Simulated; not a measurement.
The system is EuFe2As2.

```xyz
5
Lattice="0.0000 2.7773 6.0295 2.7492 0.0000 6.0295 2.7492 2.7773 0.0000" Properties=species:S:1:pos:R:3 pbc="T T T"
Eu    0.0000    0.0000    0.0000
As    2.7492    2.7773    7.6792
As    2.7492    2.7773    4.3798
Fe    1.3746    1.3886    3.0147
Fe    4.1237    4.1659    9.0442
```

Alike in all runs: program unnamed; functional PBE; potentials or basis built-in PAW; cutoff 420 eV (not typed: the program's choice for these potentials); k mesh 7 × 7 × 7; occupations fermi-dirac, width 0.05 eV.

The same cell was started in several ways:

| start | free energy over the lowest (meV/atom) | net moment (μB) | site or absolute moments (μB) | gap |
| --- | --- | --- | --- | --- |
| collinear spin, ferromagnetic start of up to 7 μB | 9.8 | 8.41 | Eu +6.77; As -0.05; Fe +0.75 | none (metal or under the smearing width) |
| no spin polarisation | 1406.5 | - | - | none (metal or under the smearing width) |
| collinear spin, ferrimagnetic start of up to 7 μB | 0.0 | 7.02 | Eu +6.77; As -0.02; Fe -1.62, +1.67 | none (metal or under the smearing width) |
| collinear spin, antiferromagnetic start of up to 7 μB | 0.0 | 7.02 | Eu +6.77; As -0.02; Fe -1.62, +1.67 | none (metal or under the smearing width) |
| collinear spin, random start of up to 1.26 μB | 0.0 | -7.02 | Eu -6.77; As +0.02; Fe +1.62, -1.67 | none (metal or under the smearing width) |

The spin-polarised runs without a constraint all converged, yet they end up to 10 meV/atom apart: a converged run can sit in a state that isn't the lowest. Allowing spin polarisation gains 1406 meV/atom. A still lower state may exist.

Caveats: without U or exact exchange the f levels are misplaced, which can close gaps and shift moments and volumes; spin-orbit coupling is left out, which moves the levels of the heavy elements (some runs); the starting moments weren't kept (some runs).

Time and hardware: 5 timed runs behind this (PBE single point; inputs of 5 atoms) took 1.8 to 4 min of wall time each (median 3.4 min), on 2 threads of Arm Neoverse V1. Launch command: `dft run input.yaml --threads 2 --pin off --max-ram 5632MiB --backend cpu --events-out ev --progress --plain --runs-dir out`. The hosts were shared with other jobs. The program was a development build.
